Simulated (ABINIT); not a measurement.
A run of ABINIT 10.8.3 (patched build) is set up as follows.

File run.abi:

```
# Datasets: one volume each
ndtset 7
getwfk -1
scalecart1 3*0.9795861087
scalecart2 3*0.9864848297
scalecart3 3*0.9932883884
scalecart4 3*1.0000000000
scalecart5 3*1.0066227096
scalecart6 3*1.0131594038
scalecart7 3*1.0196128224

# Pseudopotentials
pp_dirpath "./"
pseudos "Bi.GGA_PBE-JTH.xml, Se.GGA_PBE-JTH.xml"

# Structure
acell 4.2355696193 4.2355696193 4.2355696193 Angstrom
rprim
     0.0000000000     0.7071067812     0.7071067812
     0.7071067812     0.0000000000     0.7071067812
     0.7071067812     0.7071067812     0.0000000000
ntypat 2
znucl 83 34
natom 2
typat 1 2
xred
     0.0000000000     0.0000000000     0.0000000000
     0.5000000000     0.5000000000     0.5000000000

# Plane-wave basis
ecut 22.0
pawecutdg 44.0
pawxcdev 0

# k points
kptopt 1
ngkpt 8 8 8
nshiftk 1
shiftk 0.0 0.0 0.0

# Exchange and correlation
ixc 11
vdw_xc 6

# Bands and occupations
nband 15
occopt 3
tsmear 0.00183747

# SCF cycle
nstep 100
tolvrs 1.0e-9

# Output
iomode 3
prtwf 1
prtden 0
prteig 0
prtebands 0
```

Potentials or basis: JTH PAW PBE v2.0.

Launch:

```sh
$ abinit run.abi > log 2>&1
```

Question: What does it give for the bulk modulus?

Answer: 58 GPa (rough).

Question: Predict the equilibrium volume.

Answer: 28.68 Å³/atom (rough: see the caveat).

Energy against volume, from the lowest point:
```
volume (Å³/atom)  energy (meV/atom)
          25.253              92.36
          25.791              63.18
          26.328              40.26
          26.865              23.00
          27.403              10.86
          27.940               3.34
          28.477               0.00
```

Caveat: pressures at fixed basis lie under the slope of the energies; the minimum lies near or beyond the end of the volumes run.

The PBE+D3 equation of state behind this (2 atoms in its input) needed 2.3 min of wall time on one thread of Arm Neoverse V2. The host was shared with other jobs.
